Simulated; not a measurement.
## Levels of theory for YOF (P4/nmm)

All numbers come from a plane-wave code. The values are computed, non-magnetic, and not measurements.

YOF (P4/nmm) from a database of computed structures, relaxed with r2SCAN. It is tetragonal, P4/nmm (No. 129); conventional cell a = 3.833 Å, c = 5.450 Å, 13.35 Å³ an atom. Around Y lie 4 O at 2.24 Å and 4 F at 2.48 Å; around O lie 4 Y at 2.24 Å; around F lie 4 Y at 2.48 Å.

```cif
data_structure
_symmetry_space_group_name_H-M 'P4/nmm:1'
_symmetry_Int_Tables_number 129
_cell_length_a 3.8331
_cell_length_b 3.8331
_cell_length_c 5.4501
_cell_angle_alpha 90.000
_cell_angle_beta 90.000
_cell_angle_gamma 90.000
_cell_volume 80.08
loop_
_atom_site_label
_atom_site_type_symbol
_atom_site_symmetry_multiplicity
_atom_site_Wyckoff_symbol
_atom_site_fract_x
_atom_site_fract_y
_atom_site_fract_z
_atom_site_occupancy
Y1 Y 2 c 0.50000 0.00000 0.71133 1
O1 O 2 b 0.00000 0.00000 0.50000 1
F1 F 2 a 0.50000 0.50000 0.00000 1
```

Relaxed lattice by functional, symmetry kept:
```json
{"functional": "PBE", "k mesh": "6×6×4", "a (Å)": "3.860", "c (Å)": "5.500", "volume (Å³/atom)": "13.66"}
{"functional": "r2SCAN", "k mesh": "6×6×4", "a (Å)": "3.833", "c (Å)": "5.450", "volume (Å³/atom)": "13.35"}
{"functional": "PBEsol", "k mesh": "6×6×4", "a (Å)": "3.811", "c (Å)": "5.422", "volume (Å³/atom)": "13.12"}
```

Gaps on the r2SCAN cell, each the least over its mesh and the special points:

| level | k mesh | gap (eV) | kind | edges | least direct gap (eV) | rough cost |
| --- | --- | --- | --- | --- | --- | --- |
| PBE | 6×6×6 | 5.12 | indirect | A–Z (0.50) → Γ | 5.36 | 4 core-seconds |
| PBE+SOC | 6×6×6 | 5.11 | indirect | A–Z (0.51) → Γ | 5.34 | 20 core-seconds |
| r2SCAN | 6×6×6 | 5.59 | indirect | A–Z (0.51) → Γ | 5.84 | 6 core-seconds |
| HSE06 | 4×4×4 | 6.64 | indirect | A–Z (0.51) → Γ | 6.89 | 70 core-seconds |
| PBE0 | 4×4×4 | 7.36 | indirect | A–Z (0.51) → Γ | 7.61 | 80 core-seconds |

PBE: smearing of 0.02 eV; the others have fixed occupations.
Wave cutoffs: 420 eV, 500 eV (r2SCAN).
Points off the special ones are mesh points or PBE's searched band edges, reused at the other levels.
Costs come from shared machines and give only the order; PBE's includes the band path. The runs had 4 threads of AMD EPYC 9R45 (Zen 5), with other jobs on the host.

With HSE06 the valence top lies at A–Z (0.51 of the way from A) and the conduction bottom at Γ, 6.64 eV higher; the smallest vertical gap, at Γ, is 6.89 eV. Spin-orbit coupling changes the PBE gap by 0.000 eV, to 5.11 eV.

r2SCAN covers 31 % of the step from PBE to HSE06. For gaps to 0.1 eV, spin-orbit coupling (up to 0.02 eV here) can be left out. Among these functionals the gap stays indirect.

r2SCAN (ground state on 6×6×4): ε∞: 3.35 along x and y, 2.92 along z. Born charges, averaged over directions: Y +3.67, O -2.31, F -1.36 e.

On the PBEsol cell (a = 3.811 Å, c = 5.422 Å), with PBEsol: The zone-centre optical frequencies run from 131 to 541 cm⁻¹, none imaginary (the rest of the zone wasn't tested). With the long-range field the highest mode reaches 598 cm⁻¹. The clamped-ion dielectric constant comes out as 3.62 along x and y, 3.13 along z. With the ions relaxed, ε⁰ is 17.2 along x and y, 9.8 along z. Born charges, averaged over directions: Y +3.70, O -2.31, F -1.38 e.

Only the levels marked +SOC include spin-orbit coupling.

The meshes of the hybrids are coarse, so their gaps aren't converged to the digits shown.
